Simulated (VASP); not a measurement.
The system is SnS.

```
Sn S
1.0
     2.07400   -5.74000    0.00000
     2.07400    5.74000    0.00000
     0.00000    0.00000    4.17700
Sn S
2 2
Direct
  0.88000 0.12000 0.25000
  0.12000 0.88000 0.75000
  0.65100 0.34900 0.25000
  0.34900 0.65100 0.75000
```

Measurements of this composition are mostly on another form, of space group No. 62.

```yaml
Program: VASP 6.6.1
Task: relaxation of cell and atoms
Functional: PBE
Dispersion: D3(BJ)
Potentials_or_basis: VASP PAW PBE potentials, release 64 (Sn_d, S)
Cutoff: 600 eV
k_mesh: 10 × 10 × 8
Occupations: gaussian, width 0.02 eV
Spin: no spin polarisation
```

At the start: pressure -3.5 GPa; volume 24.86 Å³/atom.

Task: Where does the relaxation end?

Result: Over 16 steps the energy falls by 22.2 meV/atom and the volume is 23.35 Å³/atom (-6.1 %); space group Cmcm (No. 63, to 0.05 Å).

Step by step:
| step | energy change (eV) | largest force (eV/Å) | pressure (GPa) | volume (Å³) |
| --- | --- | --- | --- | --- |
| 1 | 0.0000 | 0.4215 | -3.55 | 99.45 |
| 2 | -0.0730 | 0.2791 | 1.39 | 91.74 |
| 3 | -0.0803 | 0.1982 | 0.12 | 93.42 |
| 4 | -0.0857 | 0.0570 | 0.08 | 93.23 |
| 5 | -0.0857 | 0.0587 | 0.08 | 93.23 |
| 6 | -0.0864 | 0.0554 | 0.00 | 93.37 |
| 7 | -0.0877 | 0.0466 | -0.22 | 93.79 |
| 8 | -0.0878 | 0.0427 | -0.33 | 93.99 |
| 9 | -0.0883 | 0.0216 | -0.22 | 93.86 |
| 10 | -0.0886 | 0.0268 | -0.06 | 93.68 |
| 11 | -0.0886 | 0.0301 | -0.02 | 93.62 |
| 12 | -0.0887 | 0.0237 | -0.01 | 93.59 |
| 13 | -0.0888 | 0.0082 | 0.01 | 93.49 |
| 14 | -0.0888 | 0.0056 | 0.00 | 93.49 |
| 15 | -0.0889 | 0.0011 | -0.04 | 93.48 |
| 16 | -0.0889 | 0.0046 | 0.02 | 93.38 |

Final structure:
```cif
data_structure
_symmetry_space_group_name_H-M 'P 1'
_symmetry_Int_Tables_number 1
_cell_length_a 6.0205
_cell_length_b 6.0205
_cell_length_c 4.0623
_cell_angle_alpha 90.000
_cell_angle_beta 90.000
_cell_angle_gamma 140.641
_cell_volume 93.38
loop_
_atom_site_label
_atom_site_type_symbol
_atom_site_fract_x
_atom_site_fract_y
_atom_site_fract_z
_atom_site_occupancy
Sn1 Sn 0.87680 0.12320 0.25000 1
Sn2 Sn 0.12320 0.87680 0.75000 1
S1 S 0.64771 0.35229 0.25000 1
S2 S 0.35229 0.64771 0.75000 1
```

The PBE+D3(BJ) cell relaxation behind this (4 atoms in its input) took 37 min of wall time on one MPI rank of Intel Xeon 6975P-C (Granite Rapids). Launch command: `mpirun -np 1 vasp_std > vasp.out`. The host was shared, so the time is rough.
